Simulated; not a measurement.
MgSe:

```
Se Mg
1.0
     0.00000    2.72550    2.72550
     2.72550    0.00000    2.72550
     2.72550    2.72550    0.00000
Se Mg
1 1
Direct
  0.50000 0.50000 0.50000
  0.00000 0.00000 0.00000
```

Base run:

- Program: an electronic-structure code
- Functional: PBE0
- Potentials or basis: all-electron PAW datasets made for the crystal
- Cutoff: 200 eV
- Density cutoff: 800 eV
- k mesh: 6 × 6 × 6
- Occupations: fermi-dirac, width 0.05 eV
- Spin: no spin polarisation

Its results: band gap on the k mesh 3.37 eV, indirect (least direct gap 4.27 eV).

Question: After a change of settings the same cell gave: band gap on the k mesh 2.67 eV, indirect (least direct gap 3.61 eV). Which change was it?
A. k mesh from 6 × 6 × 6 to 4 × 4 × 4
B. functional from PBE0 to HSE06
C. functional from PBE0 to PBE; cutoff from 200 eV to 160 eV; density cutoff from 800 eV to 640 eV
D. functional from PBE0 to PBE; cutoff from 200 eV to 160 eV; density cutoff from 800 eV to 640 eV; k mesh from 6 × 6 × 6 to 4 × 4 × 4

Answer: B.

Not every run made on this cell is shown here.

Time and hardware: 6 timed runs behind this (inputs of 2 atoms) needed 0.93 to 66 s of wall time each (median 5.7 s), on one thread of AMD EPYC 7R43 (Zen 3) or AMD EPYC 9R45 (Zen 5). The hosts were shared with other jobs. The program was a development build.
